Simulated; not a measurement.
# What DFT gives for YC2

```
Y C
1.0
     0.00000    3.72922    0.00000
     3.72922    0.00000    0.00000
     1.86461    1.86461   -3.13796
Y C
1 2
Direct
  0.00000 0.00000 0.00000
  0.39510 0.39510 0.20980
  0.60490 0.60490 0.79020
```

Level: r2SCAN, no spin polarisation; 500 eV; 11×11×11 Γ-centred mesh; fermi-dirac occupations (width 0.1 eV); the program, fixed geometry.

Question: Which atom feels the largest force, and which way?

Answer: The largest is on C2 (and as large on other atoms): 1.19 eV/Å, components (0.00, 0.00, 1.19). It makes 0° with the line to a nearest neighbour, C3 at 1.32 Å, pointing towards it.

Question: What happens at the Fermi level?

Answer: It is a metal, with about 0.75 states/eV a cell as the mean within 0.25 eV of the Fermi level, mostly Y d (54 %) and C p (41 %).

Question: What does the stress say?

Answer: The pressure is -6.5 GPa (compression positive), so with the atoms held at these fractions the cell would first shrink; the forces are large, so a full relaxation may end otherwise. The principal stresses -11.6, -3.9, -3.9 GPa differ, so its shape would change too.

Origin: a database entry at a rescaled volume.

Time and hardware: the run behind this (3 atoms in its input) took 34 s on one thread (processor not recorded). The program was a development build.
